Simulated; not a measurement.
**How much do the gradients of NaAlBP2H3O10 depend on the method?**

Cell: a Materials Project structure (computed, not necessarily an observed phase).

Space group C2/c (No. 15); a = 10.5661, b = 8.0805, c = 9.1128 Å, β = 116.99°.

| site | Wyckoff | site symmetry | x | y | z |
| --- | --- | --- | --- | --- | --- |
| Na | 4e | 2 | 0.5000 | 0.6301 | 0.7500 |
| Al | 4d | -1 | 0.2500 | 0.7500 | 0.0000 |
| B | 4e | 2 | 0.5000 | 0.0337 | 0.7500 |
| H7 | 4c | -1 | 0.2500 | 0.2500 | 0.0000 |
| H9 | 8f | 1 | 0.5032 | 0.1830 | 0.5670 |
| P | 8f | 1 | 0.2267 | 0.9348 | 0.6811 |
| O17 | 8f | 1 | 0.6646 | 0.7007 | 0.0447 |
| O19 | 8f | 1 | 0.4328 | 0.8632 | 0.0987 |
| O23 | 8f | 1 | 0.3931 | 0.9228 | 0.7573 |
| O27 | 8f | 1 | 0.1810 | 0.9029 | 0.8156 |
| O31 | 8f | 1 | 0.1780 | 0.1086 | 0.6085 |

One atom of each set is listed; the run and its k-mesh use a cell of 36 atoms with edges of 6.65, 6.65, 9.11 Å.

First run. The numbers come from a DFT calculation (PBE, plane waves and PAW, scalar-relativistic, 420 eV cutoff, Γ-centred 4×4×3 k-points, Fermi–Dirac smearing 0.02 eV).

| site | V_zz (10²¹ V/m²) | η |
| --- | --- | --- |
| Na | 0.37 | 0.51 |
| Al | -1.03 | 0.37 |
| B | -0.16 | 0.59 |
| H7 | 0.46 | 0.69 |
| H9 | 3.49 | 0.13 |
| P | 3.11 | 0.48 |
| O17 | 9.11 | 0.74 |
| O19 | -14.02 | 0.65 |
| O23 | 12.14 | 0.45 |
| O27 | 9.82 | 0.40 |
| O31 | 9.72 | 0.44 |

Second run. The same atoms and settings, except that the functional is r2SCAN and the cutoff is 500 eV.

Question: Given the first result, estimate the second.

Answer: 

```
site    V_zz     η  change of V_zz
  Na    0.41  0.48           +0.04
  Al   -1.01  0.37           +0.02
   B   -0.16  0.62            0.00
  H7    0.33  0.99           -0.13
  H9    3.40  0.14           -0.09
   P    3.18  0.50           +0.07
 O17    9.31  0.73           +0.20
 O19  -14.16  0.68           -0.14
 O23   12.22  0.45           +0.08
 O27    9.92  0.39           +0.10
 O31    9.81  0.43           +0.09
```

The largest change of V_zz is on O17, from 9.11 to 9.31. The whole tensor moves most on O19, by 0.36 along its most changed direction. In per cent, |V_zz| changes by -1 on Al, -3 on H, +2 on P, +1 to +2 on O (all sites that start above 0.5). Where |V_zz| stays above 0.1, η moves most on H7, from 0.69 to 0.99.

For the second run: At this cell the r2SCAN pressure is -5 GPa, so with r2SCAN the cell would shrink if it were relaxed. The entry's cell may itself be off. The largest force is 0.5 eV/Å, so the atoms aren't at the calculated equilibrium and relaxing them would move these values. With these PAW files V_zz is typically within 2 to 3 % of all-electron values, but misses above 10 % occur on Al.

Timing: of two timed runs behind this (inputs of 36 atoms), the shorter needed 70 s of wall time and the longer 2.3 min, on one thread of Intel Xeon Platinum 8259CL (Skylake/Cascade Lake). Launch command: `dft run input.yaml --threads 1 --pin off --max-ram 2560MiB --backend cpu --events-out ev --progress --plain --runs-dir out`. The hosts were shared, so the times are rough. The program was a development build.
